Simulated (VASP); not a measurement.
# ZnInGaO4 (R3m) in VASP: a series of runs

The runs below take ZnInGaO4 through single point, with PBE.

Everything below comes from runs of VASP 6.6.1. Logs are shortened: lines on timing, memory, paths and dates and some standing lists are left out, and cuts for length are marked.

## Step 1: Starting point

Symmetry: R3m, No. 160, trigonal system. The conventional cell has a = 3.361 Å, b = 3.361 Å, c = 26.140 Å, α = 90.00°, β = 90.00°, γ = 120.00°. Around In (site symmetry 3m) lie 6 O at 2.22 to 2.23 Å. Ga (site symmetry 3m) has 5 O at 1.94 to 2.00 Å as nearest neighbours. Around Zn (site symmetry 3m) lie 4 O at 2.01 to 2.02 Å. O (site symmetry 3m) is surrounded by 1 Ga at 2.00 Å and 3 Zn at 2.02 Å. O (site symmetry 3m) is surrounded by 3 Ga at 1.94 Å. O (site symmetry 3m) has 1 Ga at 1.98 Å and 3 In at 2.23 Å as nearest neighbours. Around O (site symmetry 3m) lie 1 Zn at 2.01 Å and 3 In at 2.22 Å.

The cell comes from a database or a generator and needn't be the stable form of this composition.

## Step 2: Single point, PBE, spin-orbit coupling, no magnetisation

INCAR reads:

```
PREC = Accurate
ENCUT = 280
EDIFF = 1E-7
ISMEAR = 0
SIGMA = 0.02
LREAL = F
LASPH = T
NELM = 100
ALGO = Normal
ISIF = 2
LWAVE = F
LCHARG = F
MAGMOM = 0 0 0 0 0 0 0 0 0 0 0 0 0 0 0 0 0 0 0 0 0
LORBIT = 11
LSORBIT = T
GGA_COMPAT = F
GGA = PE
NBANDS = 78
```

KPOINTS reads:

```
Automatic mesh
0
Gamma
  2 2 2
```

POSCAR reads:

```
ZnInGaO4
1.0
    1.6803268679      0.9701371695      8.7134054620
   -1.6803268679      0.9701371695      8.7134054620
    0.0000000000     -1.9402743390      8.7134054620
In Ga Zn O
1 1 1 4
Direct
    0.0027680000      0.0027680000      0.0027680000
    0.7870340000      0.7870340000      0.7870340000
    0.2183820000      0.2183820000      0.2183820000
    0.8635990000      0.8635990000      0.8635990000
    0.1217170000      0.1217170000      0.1217170000
    0.7113580000      0.7113580000      0.7113580000
    0.2951430000      0.2951430000      0.2951430000
```

Potentials or basis: VASP PAW PBE potentials, release 64 (In_d, Ga_d, Zn, O).

On the command line:

```bash
$ cat potpaw_PBE.64/In_d/POTCAR potpaw_PBE.64/Ga_d/POTCAR potpaw_PBE.64/Zn/POTCAR potpaw_PBE.64/O/POTCAR > POTCAR
$ mpirun -np 1 vasp_ncl > vasp.out
```

OUTCAR:

```text
PREC = Accurate
   ENCUT = 280
   EDIFF = 1E-7
   ISMEAR = 0
   LREAL = F
   LASPH = T
   NELM = 100
   ISIF = 2
   LORBIT = 11
   LSORBIT = T
   GGA = PE

 Found      4 irreducible k-points:

 Following reciprocal coordinates:
            Coordinates               Weight
  0.000000  0.000000  0.000000      1.000000
  0.500000  0.000000 -0.000000      3.000000
  0.500000  0.500000 -0.000000      3.000000
  0.500000  0.500000  0.500000      1.000000
   k-points           NKPTS =      4   k-points in BZ     NKDIM =      4   number of bands    NBANDS=     78
   number of dos      NEDOS =    301   number of ions     NIONS =      7
   total plane-waves  NPLWV = 125000
   dimension x,y,z NGX =    50 NGY =   50 NGZ =   50
   dimension x,y,z NGXF=   100 NGYF=  100 NGZF=  100
   ions per type =               1   1   1   4
   NGX,Y,Z   is equivalent  to a cutoff of   9.31,  9.31,  9.31 a.u.
   NGXF,Y,Z  is equivalent  to a cutoff of  18.62, 18.62, 18.62 a.u.
 SYSTEM =  unknown system
   PREC   = accura    normal or accurate (medium, high low for compatibility)
   ISTART =      0    job   : 0-new  1-cont  2-samecut
   ICHARG =      2    charge: 1-file 2-atom 10-const
   ISPIN  =      1    spin polarized calculation?
   LNONCOLLINEAR =      T non collinear calculations
   LSORBIT =      T    spin-orbit coupling
   LASPH  =      T    aspherical Exc in radial PAW
   ENCUT  =  280.0 eV  20.58 Ry    4.54 a.u.  12.18 12.18 12.18*2*pi/ulx,y,z
   NELM   =    100;   NELMIN=  2; NELMDL= -5     # of ELM steps
   EDIFF  = 0.1E-06   stopping-criterion for ELM
   LREAL  =      F    real-space projection
   EDIFFG = 0.1E-05   stopping-criterion for IOM
   NSW    =      0    number of steps for IOM
   IBRION =     -1    ionic relax: 0-MD 1-quasi-New 2-CG
   NFREE  =      0    steps in history (QN), initial steepest desc. (CG)
   ISIF   =      2    stress and relaxation
   ISYM   =      2    0-nonsym 1-usesym 2-fastsym
   POTIM  = 0.5000    time-step for ionic-motion
   TEBEG  =    0.0;   TEEND  =   0.0 temperature during run
   PSTRESS=    0.0 pullay stress
   NELECT =      62.0000    total number of electrons
   NUPDOWN=      -1.0000    fix difference up-down
   EMIN   =  10.00;   EMAX   =-10.00  energy-range for DOS
   EFERMI =   0.00;   METHOD = LEGACY
   ISMEAR =     0;   SIGMA  =   0.02  broadening in eV -4-tet -1-fermi 0-gaus
   EFERMI_NEDOS =   21; number of points for ismear=-14 and -15
   IALGO  =     38    algorithm
   IMIX   =      4    mixing-type and parameters
     AMIX     =   0.40;   BMIX     =  1.00
     AMIX_MAG =   1.60;   BMIX_MAG =  1.00
  volume/ion in A,a.u.               =      12.17        82.16
  Fermi-wavevector in a.u.,A,eV,Ry     =   1.472369  2.782374 29.495673  2.167871
  Thomas-Fermi vector in A             =   2.587392
   LORBIT       =     11    0 simple, 1 ext, 2 COOP (PROOUT), +10 PAW based schemes
   GGA     = PE    functional components
   LHFCALC =     F    Hartree Fock is set to
   AEXX    =    0.0000 exact exchange contribution
   IVDW    =     0    specifies the selected vdW correction
   LEPSILON=     F    determine dielectric tensor
   LRPA    =     F    only Hartree local field effects (RPA)
 Gauss-broadening in eV      SIGMA  =   0.02
  energy-cutoff  :      280.00
  volume of cell :       85.22
 maximum number of plane-waves:      1848
 NGX is ok and might be reduce to    50
   NGX = 25   NGY = 25   NGZ = 25

 number of electron      61.9999983 magnetization       0.0000000     -0.0000000     -0.0000000

 number of electron      61.9999983 magnetization       0.0000000      0.0000000      0.0000000

 number of electron      61.9999983 magnetization       0.0000000     -0.0000000      0.0000000

 Free energy of the ion-electron system (eV)
  ---------------------------------------------------
  ext. energy  EPLUGINS =         0.00000000
  ---------------------------------------------------
  free energy    TOTEN  =       -37.30972294 eV

  energy without entropy =      -37.30972294  energy(sigma->0) =      -37.30972294

 E-fermi :   3.7876     XC(G=0): -10.9667

 val. band max:        3.6286148894   @ k =   0.0000   0.0000   0.0000
 cond. band min:       4.5706468284   @ k =   0.0000   0.0000   0.0000
 fundamental gap:      0.9420319390
 Fermi energy:         3.7876360183

 k-point     1 :       0.0000    0.0000    0.0000
  band No.  band energies     occupation
      1     -14.9864      1.00000
      2     -14.9864      1.00000
      3     -14.1162      1.00000
      4     -14.1162      1.00000
      5     -13.5798      1.00000
      6     -13.5798      1.00000
[... 66 lines left out ...]
     73      13.8172      0.00000
     74      13.8172      0.00000

 k-point     2 :       0.5000    0.0000   -0.0000
  band No.  band energies     occupation
      1     -14.3023      1.00000
      2     -14.3023      1.00000
      3     -13.7947      1.00000
      4     -13.7947      1.00000
      5     -13.3767      1.00000
      6     -13.3767      1.00000
[... 66 lines left out ...]
     73      12.4830      0.00000
     74      12.4830      0.00000

 k-point     3 :       0.5000    0.5000   -0.0000
  band No.  band energies     occupation
      1     -14.2986      1.00000
      2     -14.2986      1.00000
      3     -13.7920      1.00000
      4     -13.7920      1.00000
      5     -13.4296      1.00000
      6     -13.4296      1.00000
[... 66 lines left out ...]
     73      12.5944      0.00000
     74      12.5944      0.00000

 k-point     4 :       0.5000    0.5000    0.5000
  band No.  band energies     occupation
      1     -14.9698      1.00000
      2     -14.9698      1.00000
      3     -14.1905      1.00000
      4     -14.1905      1.00000
      5     -13.5373      1.00000
      6     -13.5373      1.00000
[... 66 lines left out ...]
     73      13.8240      0.00000
     74      13.8240      0.00000
 [bands above 74 left out]

------------------------ aborting loop because EDIFF is reached ----------------------------------------

  FORCE on cell =-STRESS in cart. coord.  units (eV):
  Direction    XX          YY          ZZ          XY          YZ          ZX
  --------------------------------------------------------------------------------------
  -------------------------------------------------------------------------------------
  Total      -24.7230790    -24.7230790    -28.3934983      0.0000000     -0.0000000      0.0000000
  in kB     -464.7795898   -464.7795897   -533.7813503      0.0000000     -0.0000000      0.0000000
  external PRESSURE =    -487.7801766 kB  Pullay stress =       0.0000000 kB

 VOLUME and BASIS-vectors are now :
 -----------------------------------------------------------------------------
  energy-cutoff  :      280.00
  volume of cell :       85.22
      direct lattice vectors                 reciprocal lattice vectors
     1.680326868  0.970137169  8.713405462     0.297561153  0.171797012  0.038255230
    -1.680326868  0.970137169  8.713405462    -0.297561153  0.171797012  0.038255230
     0.000000000 -1.940274339  8.713405462     0.000000000 -0.343594023  0.038255230

 POSITION                                       TOTAL-FORCE (eV/Angst)
 -----------------------------------------------------------------------------------
      0.00000      0.00000      0.07236         0.000000      0.000000      0.088790
      0.00000      0.00000     20.57324         0.000000      0.000000      0.020072
      0.00000      0.00000      5.70855         0.000000      0.000000      0.089868
      0.00000      0.00000     22.57466         0.000000     -0.000000     -0.613747
      0.00000      0.00000      3.18171         0.000000      0.000000      0.087482
      0.00000      0.00000     18.59505         0.000000      0.000000      0.280352
      0.00000      0.00000      7.71510         0.000000      0.000000      0.047184
 -----------------------------------------------------------------------------------
    total drift:                                0.000000      0.000000      0.001968

  FREE ENERGIE OF THE ION-ELECTRON SYSTEM (eV)
  ---------------------------------------------------
  free  energy   TOTEN  =       -37.3097229405 eV

  energy  without entropy=      -37.3097229405  energy(sigma->0) =      -37.30972294

 Spin-Orbit-Coupling matrix elements

 Ion:    1  E_soc:     -0.0549641
 l=   1
     0.0000000    -0.0031747    -0.0035015
    -0.0031747     0.0000000    -0.0031747
    -0.0035015    -0.0031747     0.0000000
 l=   2
     0.0000000    -0.0011632     0.0000000    -0.0011632    -0.0046762
    -0.0011632     0.0000000    -0.0035707    -0.0011606    -0.0011632
     0.0000000    -0.0035707     0.0000000    -0.0035707     0.0000000
    -0.0011632    -0.0011606    -0.0035707     0.0000000    -0.0011632
    -0.0046762    -0.0011632     0.0000000    -0.0011632     0.0000000
 l=   3
     0.0000000     0.0000000     0.0000000     0.0000000     0.0000000     0.0000000     0.0000000
     0.0000000     0.0000000     0.0000000     0.0000000     0.0000000     0.0000000     0.0000000
     0.0000000     0.0000000     0.0000000     0.0000000     0.0000000     0.0000000     0.0000000
     0.0000000     0.0000000     0.0000000     0.0000000     0.0000000     0.0000000     0.0000000
     0.0000000     0.0000000     0.0000000     0.0000000     0.0000000     0.0000000     0.0000000
     0.0000000     0.0000000     0.0000000     0.0000000     0.0000000     0.0000000     0.0000000
     0.0000000     0.0000000     0.0000000     0.0000000     0.0000000     0.0000000     0.0000000
[... 101 lines left out ...]
 Ion:    7  E_soc:     -0.0002436
 l=   1
     0.0000000    -0.0000416    -0.0000386
    -0.0000416     0.0000000    -0.0000416
    -0.0000386    -0.0000416     0.0000000
 l=   2
     0.0000000     0.0000000     0.0000000     0.0000000     0.0000000
     0.0000000     0.0000000     0.0000000     0.0000000     0.0000000
     0.0000000     0.0000000     0.0000000     0.0000000     0.0000000
     0.0000000     0.0000000     0.0000000     0.0000000     0.0000000
     0.0000000     0.0000000     0.0000000     0.0000000     0.0000000
 l=   3
     0.0000000     0.0000000     0.0000000     0.0000000     0.0000000     0.0000000     0.0000000
     0.0000000     0.0000000     0.0000000     0.0000000     0.0000000     0.0000000     0.0000000
     0.0000000     0.0000000     0.0000000     0.0000000     0.0000000     0.0000000     0.0000000
     0.0000000     0.0000000     0.0000000     0.0000000     0.0000000     0.0000000     0.0000000
     0.0000000     0.0000000     0.0000000     0.0000000     0.0000000     0.0000000     0.0000000
     0.0000000     0.0000000     0.0000000     0.0000000     0.0000000     0.0000000     0.0000000
     0.0000000     0.0000000     0.0000000     0.0000000     0.0000000     0.0000000     0.0000000

 total charge

# of ion       s       p       d       tot
------------------------------------------
    1        0.620   0.581  10.037  11.238
    2        0.663   0.751  10.232  11.646
    3        0.416   0.438   9.894  10.748
    4        1.679   3.567   0.000   5.245
    5        1.685   3.606   0.000   5.291
    6        1.692   3.559   0.000   5.251
    7        1.683   3.551   0.000   5.234
--------------------------------------------------
tot          8.437  16.053  30.163  54.653

 magnetization (x)

# of ion       s       p       d       tot
------------------------------------------
    1        0.000   0.000   0.000   0.000
    2        0.000  -0.000   0.000  -0.000
    3       -0.000   0.000   0.000  -0.000
    4        0.000  -0.000   0.000  -0.000
    5        0.000  -0.000   0.000  -0.000
    6        0.000   0.000   0.000   0.000
    7        0.000  -0.000   0.000  -0.000
--------------------------------------------------
tot          0.000  -0.000   0.000  -0.000

 magnetization (y)

# of ion       s       p       d       tot
------------------------------------------
    1        0.000   0.000   0.000   0.000
    2        0.000   0.000  -0.000  -0.000
    3       -0.000   0.000   0.000  -0.000
    4        0.000   0.000   0.000   0.000
    5        0.000   0.000   0.000   0.000
    6        0.000   0.000   0.000   0.000
    7        0.000   0.000   0.000   0.000
--------------------------------------------------
tot          0.000   0.000  -0.000  -0.000

 magnetization (z)

# of ion       s       p       d       tot
------------------------------------------
    1        0.000   0.000   0.000   0.000
    2        0.000   0.000   0.000   0.000
    3        0.000   0.000   0.000   0.000
    4        0.000   0.000   0.000   0.000
    5        0.000   0.000   0.000   0.000
    6        0.000   0.000   0.000   0.000
    7        0.000   0.000   0.000   0.000
--------------------------------------------------
tot          0.000   0.000   0.000   0.000
```

It took 2.7 min on 1 thread of Intel Xeon Platinum 8559C (Emerald Rapids), shared host; peak memory 0.81 GiB.

The run converged, but a check on its numbers failed (symmetry, net force, bounds or a known fault of this set-up), so they aren't taken as properties of the crystal.

Caveat: the k mesh is coarse (spacing up to 1.09 Å⁻¹), so the values aren't converged; the cutoff lies under the usual one of these potentials, so the numbers hold a large basis-set error; the pressure on the cell as given is tens of GPa.

## Step 3: Single point, PBE, spin-orbit coupling, no magnetisation

INCAR, as its differences from that of step 2:

```diff
@@ -1,3 +1,3 @@
 PREC = Accurate
-ENCUT = 280
+ENCUT = 400
 EDIFF = 1E-7
```

KPOINTS reads:

```
Automatic mesh
0
Gamma
  3 3 3
```

POSCAR is that of step 2.

Potentials or basis: VASP PAW PBE potentials, release 64 (In_d, Ga_d, Zn, O).

On the command line:

```bash
$ cat potpaw_PBE.64/In_d/POTCAR potpaw_PBE.64/Ga_d/POTCAR potpaw_PBE.64/Zn/POTCAR potpaw_PBE.64/O/POTCAR > POTCAR
$ mpirun -np 1 vasp_ncl > vasp.out
```

It took 9.9 min on 1 thread of Intel Xeon Platinum 8559C (Emerald Rapids), shared host; peak memory 1.2 GiB.

These settings aren't checked as converged: the numbers below hold their error.

What came out:

| Quantity | Value |
| --- | --- |
| Free energy | -37.8229 eV |
| Largest force | 0.068 eV/Å |
| Valence electrons inside the program's atomic spheres | In 11.27; Ga 11.63; Zn 10.76; O 5.04, 5.09, 5.05, 5.03 |

Caveat: the k mesh is coarse (spacing up to 0.72 Å⁻¹), so the values aren't converged; the cutoff is under 1.25 times the usual one of these potentials, so pressure, stress and relaxed cells hold a basis-set (Pulay) error.

## Step 4: Single point, PBE, spin-orbit coupling, no magnetisation

INCAR, as its differences from that of step 3:

```diff
@@ -2,3 +2,3 @@
 ENCUT = 400
-EDIFF = 1E-7
+EDIFF = 1E-4
 ISMEAR = 0
```

KPOINTS reads:

```
Automatic mesh
0
Gamma
  4 4 4
```

POSCAR is that of step 3.

On the command line:

```bash
$ cat potpaw_PBE.64/In_d/POTCAR potpaw_PBE.64/Ga_d/POTCAR potpaw_PBE.64/Zn/POTCAR potpaw_PBE.64/O/POTCAR > POTCAR
$ mpirun -np 1 vasp_ncl > vasp.out
```

Run time: 15 min. Hardware: 1 thread of Intel Xeon Platinum 8559C (Emerald Rapids), shared host; peak memory 1.3 GiB.

These settings aren't checked as converged: the numbers below hold their error.

Results:

| Item | Value |
| --- | --- |
| Free energy | -37.9013 eV |
| Largest force | 0.084 eV/Å |
| Valence electrons inside the program's atomic spheres | In 11.28; Ga 11.63; Zn 10.76; O 5.04, 5.09, 5.05, 5.03 |

Caveat: the k mesh is coarse (spacing up to 0.54 Å⁻¹), so the values aren't converged; the cutoff is under 1.25 times the usual one of these potentials, so pressure, stress and relaxed cells hold a basis-set (Pulay) error.
